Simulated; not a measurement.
Relaxation: Cs$_{2}$HgSe$_{2}$

The command:

```bash
dft run input.yaml --threads 2 --pin off --max-ram 2560MiB --backend cpu --events-out ev --progress --plain --runs-dir out
```

Input:

```yaml
crystal:
  lattice:
    - [8.253147, 0.0, 0.0]
    - [0.0, 10.416335, 0.0]
    - [0.0, 0.0, 4.750483]
  atoms:
    - { symbol: Hg, position: [0.5, 0.5, 0.0] }
    - { symbol: Hg, position: [0.0, 0.0, 0.0] }
    - { symbol: Cs, position: [0.39222, 0.83311, 0.5] }
    - { symbol: Cs, position: [0.60778, 0.16689, 0.5] }
    - { symbol: Cs, position: [0.89222, 0.66689, 0.5] }
    - { symbol: Cs, position: [0.10778, 0.33311, 0.5] }
    - { symbol: Se, position: [0.23025, 0.59445, 0.0] }
    - { symbol: Se, position: [0.76975, 0.40555, 0.0] }
    - { symbol: Se, position: [0.73025, 0.90555, 0.0] }
    - { symbol: Se, position: [0.26975, 0.09445, 0.0] }
  symmetry: { tolerance: 0.0003 }
kpoints:
  mp_grid: { grid: [3, 3, 6], shift: [0, 0, 0] }
magnetization:
  spin_polarized: false
scf:
  occupations: { method: fermi_dirac, width: 0.0685 }
  lower_state_search: "off"
hamiltonian:
  pseudopotentials: { kind: paw }
  xc: pbe
basis:
  ecutwfc: 420
  fft_grid_basis: typed
relax:
  max_steps: 60
  cell: { p_target: 0.0 }
  f_tol: 0.03
output:
  forces: true
  stress: true
  eigenvalues: true
  bader: true
  populations: true
  elf: true
  write_potential: true
  volumetric_format: npy
  dos:
    e_range: [-12, 8]
    de: 0.05
    projected: { site_lists: { Cs: [Cs], Hg: [Hg], Se: [Se] } }
checkpoint:
  read: saved_state
```

Origin of the cell: a database entry, scaled a little.

The saved state is a converged single point of the same cell.

Steps («new basis» is an SCF on plane waves selected anew at the same cell):

```tsv
step	ΔF (meV/atom)	max force component (eV/Å)	P (GPa)	volume (Å³)	SCF iterations	step was
1	0.0	0.170	1.07	408.39	6	accepted
2	-5.5	0.090	0.32	421.26	6	accepted
3	-7.6	0.011	0.05	435.09	7	accepted
4	-7.7	0.012	0.04	435.51	6	accepted
5	-7.7	0.003	0.00	436.81	7	accepted
6	-7.8	0.003	0.00	436.81	8	new basis
```

Step 1, with forces in eV/Å:

```xyz
10
Lattice="8.253 0.000 0.000 0.000 10.416 0.000 0.000 0.000 4.750" Properties=species:S:1:pos:R:3:forces:R:3 pbc="T T T" step=1
Hg    4.127    5.208    0.000    0.000    0.000    0.000
Hg    0.000    0.000    0.000    0.000    0.000    0.000
Cs    3.237    8.678    2.375   -0.012   -0.008    0.000
Cs    5.016    1.738    2.375    0.012    0.008    0.000
Cs    7.364    6.947    2.375   -0.012    0.008    0.000
Cs    0.890    3.470    2.375    0.012   -0.008    0.000
Se    1.900    6.192    0.000   -0.170    0.076    0.000
Se    6.353    4.224    0.000    0.170   -0.076    0.000
Se    6.027    9.433    0.000   -0.170   -0.076    0.000
Se    2.226    0.984    0.000    0.170    0.076    0.000
```

Step 2, with forces in eV/Å:

```xyz
10
Lattice="8.342 0.000 0.000 0.000 10.507 0.000 0.000 0.000 4.807" Properties=species:S:1:pos:R:3:forces:R:3 pbc="T T T" step=2
Hg    4.171    5.253    0.000    0.000    0.000    0.000
Hg    0.000    0.000    0.000    0.000    0.000    0.000
Cs    3.267    8.755    2.403   -0.018   -0.008    0.000
Cs    5.074    1.752    2.403    0.018    0.008    0.000
Cs    7.438    7.006    2.403   -0.018    0.008    0.000
Cs    0.904    3.501    2.403    0.018   -0.008    0.000
Se    1.917    6.246    0.000    0.090   -0.034    0.000
Se    6.425    4.261    0.000   -0.090    0.034    0.000
Se    6.088    9.514    0.000    0.090    0.034    0.000
Se    2.254    0.993    0.000   -0.090   -0.034    0.000
```

Step 6, with forces in eV/Å:

```xyz
10
Lattice="8.453 0.000 0.000 0.000 10.623 0.000 0.000 0.000 4.865" Properties=species:S:1:pos:R:3:forces:R:3 pbc="T T T" step=6
Hg    4.226    5.312    0.000    0.000    0.000    0.000
Hg    0.000    0.000    0.000    0.000    0.000    0.000
Cs    3.288    8.851    2.432   -0.003    0.001    0.000
Cs    5.165    1.772    2.432    0.003   -0.001    0.000
Cs    7.514    7.084    2.432   -0.003   -0.001    0.000
Cs    0.939    3.539    2.432    0.003    0.001    0.000
Se    1.975    6.300    0.000    0.001    0.001    0.000
Se    6.477    4.324    0.000   -0.001   -0.001    0.000
Se    6.202    9.635    0.000    0.001   -0.001    0.000
Se    2.251    0.988    0.000   -0.001    0.001    0.000
```

* Free energy lowered by: 7.8 meV/atom
* Volume change: 6.96 %
* Final pressure: 0.00 GPa
* Relaxation steps listed: 6
* Formation energy (elements under the same functional, gases as molecules, uncorrected): -0.900 eV/atom
* Gap on the mesh: 1.83 eV

Caveats: no spin-orbit coupling, though heavy elements are present; the relaxation held the start's symmetry, so the end may be a saddle point.

Time: 96 s of wall time on 2 CPU thread(s) of a shared host, from a saved density.
